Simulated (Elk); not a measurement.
## A series in volume per atom on Ta

All results are calculated (Elk 11.2.3 patched). All-electron APW+lo DFT of a crystal at fixed atoms; charges and moments inside the muffin-tin spheres and between them, moments signed along the start.

Cell of the first row (space group Fm-3m, No. 225):
```
CELL_PARAMETERS angstrom
0.00000 2.06690 2.06690
2.06690 0.00000 2.06690
2.06690 2.06690 0.00000
ATOMIC_POSITIONS crystal
Ta 0.00000 0.00000 0.00000
```

Settings of every row: method all-electron APW+lo; functional PBE; relativity scalar; k mesh 12x12x12; filling fermi-dirac; smearing width 0.0816 eV; radius times cutoff 8; density cutoff 16 1/bohr; wave l max 10; potential l max 7; inner l max 3; radial mesh scale 2; empty states per atom 8; radial step 4; loop limit 120; point nuclei yes; added local orbitals none.

Atom:
```
element  start moment (sign of the seed field)  sphere radius (Å)
     Ta                                      0             1.3759
```

Limits: no spin-orbit coupling on heavy atoms.

```
row  volume per atom (Å³)  interstitial charge (electrons)
  1                17.661                           1.7530
  2                18.036                                ?
  3                18.224                           1.8285
  4                18.412                           1.8523
  5                  18.6                           1.8753
  6                18.788                           1.8977
  7                18.976                           1.9196
  8                19.164                           1.9408
  9                19.351                           1.9615
 10                19.539                           1.9816
 11                19.915                           2.0202
```

Question: what interstitial charge should row 2 give?

Worked fit of interstitial charge. Take t = volume per atom − 19, in Å³. The shown rows have t = -1.339, -0.776, -0.588, -0.4, -0.212, -0.024, 0.164, 0.351, 0.539, 0.915. Least squares give interstitial charge = 1.92247 + 0.114615 × t − 0.008797 × t² electrons; a straight line predicts inner rows, each left out in turn, worse (root mean square 0.0028 against 0.00021 electrons). The rows lie off it by -0.0002, 0.0003, 0.0003, 0.0001, -0.0001, -0.0001, -0.0002, -0.0001, -0.0001, 0.0002. The withheld row has t = -0.964, so the fit gives 1.92247 + 0.114615 × (-0.964) − 0.008797 × (-0.964)² = 1.8038 electrons.

The calculation gave 1.8040 electrons. The fit lies 0.0002 electrons (0.075 % of the column's range) below it; its largest miss of a shown row is 0.0003 electrons.

Time and hardware: 11 timed runs behind this took 23 to 29 s of wall time each (median 28 s), on one thread of Arm Neoverse N1 or Intel Xeon Platinum 8259CL (Skylake/Cascade Lake), where recorded. Launch command of the longest: `OMP_NUM_THREADS=1 elk`. Some hosts were shared with other jobs.
